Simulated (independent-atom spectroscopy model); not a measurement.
**Rb₃Sb₂Br₉: neutron scattering length density**

Material: Rb₃Sb₂Br₉, density 3.817 g/cm³ (from a cell in the Crystallography Open Database). Calculated from tabulated bound coherent scattering lengths (real part) and cross sections, with absorption scaled as 1/v; nuclear scattering only.

Wavelength 0.5 Å.

| Property | Result |
| --- | --- |
| Scattering length density | 1.76 × 10⁻⁶ Å⁻² |
| Critical q | 0.00941 Å⁻¹ |
| Absorption coefficient | 0.0383 cm⁻¹ |
| Incoherent coefficient | 0.00452 cm⁻¹ |
| N × coherent cross section (no crystal structure) | 0.149 cm⁻¹ |
| 1/e length, absorption and incoherent | 233 mm |
| X-ray scattering length density at Cu Kα (rₑNΣf₁, Henke) | 27.7 × 10⁻⁶ Å⁻² |
